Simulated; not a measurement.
This guess for Ti6O is about to be relaxed.

```
Ti O
1.0
    -3.02608    3.02608    3.02608
     3.02608   -3.02608    3.02608
     3.02608    3.02608   -3.02608
Ti O
6 1
Direct
  0.00000 0.32602 0.32602
  0.00000 0.67398 0.67398
  0.32602 0.00000 0.32602
  0.67398 0.00000 0.67398
  0.32602 0.32602 0.00000
  0.67398 0.67398 0.00000
  0.00000 0.00000 0.00000
```

Computed with DFT PBE, scalar-relativistic, plane waves, PAW. Cutoff 420 eV, Gaussian smearing, Γ-centred meshes. Cell and atoms relax first on a coarse mesh and then on a finer one. In between, the cell is made exact in the group found at 0.06 Å. In metals the finer mesh still leaves noise of several meV/atom or more. The steps can't lower the symmetry of their start. Collinear spin, starting moments Ti 1.0 (×6) μB; they died out on the coarse mesh, so the last step has no spin.

A guess keeps its type if space group and coordination stay and the shape of the cell changes little (axis ratios within about 15 %, angles within 6°); the volume may change.

Task: Does this structure survive the relaxation?

Result: It keeps its type. The symmetry stays Im-3m (No. 229). The volume per atom stays near 15.8 Å³. The shortest distance goes from 1.97 Å (Ti–O) to 2.01 Å (Ti–Ti). Counting neighbours within 15 % of an atom's shortest distance, the start has O 6, Ti 2 and the end O 6, Ti 2.

The last run used a 10×10×10 mesh for its 7-atom cell and Gaussian smearing of 0.10 eV. A later test with randomly moved atoms came back to the same energy, though modes that don't fit the test's cell weren't probed. Another cell of Ti6O relaxed alike, in P-31m (a cell as deposited in COD), lies 0.72 eV/atom lower, so this cell isn't the stable form at this level.

Wall times with 7 atoms in the input, where recorded: PBE single point, 3.7 s; PBE cell relaxation (3 runs), 15 to 49 s each. They ran on one thread of AMD EPYC 9R45 (Zen 5). Launch command: `dft run input.yaml --threads 1 --pin off --max-ram 2560MiB --backend cpu --events-out ev --progress --plain --runs-dir out`. Each time covers all that its run computed. The hosts were shared, and the program was a development build.
